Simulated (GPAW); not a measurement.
Fe:

```
CELL_PARAMETERS angstrom
-1.44300 1.44300 1.44300
1.44300 -1.44300 1.44300
1.44300 1.44300 -1.44300
ATOMIC_POSITIONS crystal
Fe 0.00000 0.00000 0.00000
```

* Program: GPAW 26.7.0
* Task: relaxation of cell and atoms
* Functional: LDA
* Potentials or basis: the program's PAW data sets (release 1.2.1) made for this functional
* Cutoff: 600 eV
* Basis: pw
* k mesh: 13 × 13 × 13
* Occupations: fermi-dirac, width 0.05 eV
* Spin: collinear spin, ferromagnetic start
* Starting moments: [3.0] μB

At the start: pressure -25.5 GPa; volume 12.02 Å³/atom.

Task: How do energy, volume and symmetry change on relaxing?

Result: Over 5 steps the energy falls by 143.4 meV/atom and the volume is 10.46 Å³/atom (-13.0 %); space group Im-3m (No. 229, to 0.05 Å); moment 2.00 μB per cell.

The path:
```tsv
step	energy change (eV)	largest force (eV/Å)	pressure (GPa)	volume (Å³)
1	0.0000	0.0000	-25.51	12.02
2	-0.1168	0.0000	-13.27	11.07
3	-0.1398	0.0000	5.27	10.27
4	-0.1434	0.0000	-0.52	10.48
5	-0.1434	0.0000	-0.01	10.46
```

Final structure:
```
Fe
1.0
    -1.37765    1.37765    1.37765
     1.37765   -1.37765    1.37765
     1.37765    1.37765   -1.37765
Fe
1
Direct
  0.00000 0.00000 0.00000
```

Caveat: each step starts from the last one's moments, so a moment once lost doesn't come back; the real-space grid changes only in steps as the cell moves; the volume moved by -13 % from the deposited cell, more than functionals usually miss.

Timing: the LDA cell relaxation behind this took 64 s on one thread of Intel Xeon Platinum 8488C (Sapphire Rapids). The host was shared with other jobs.
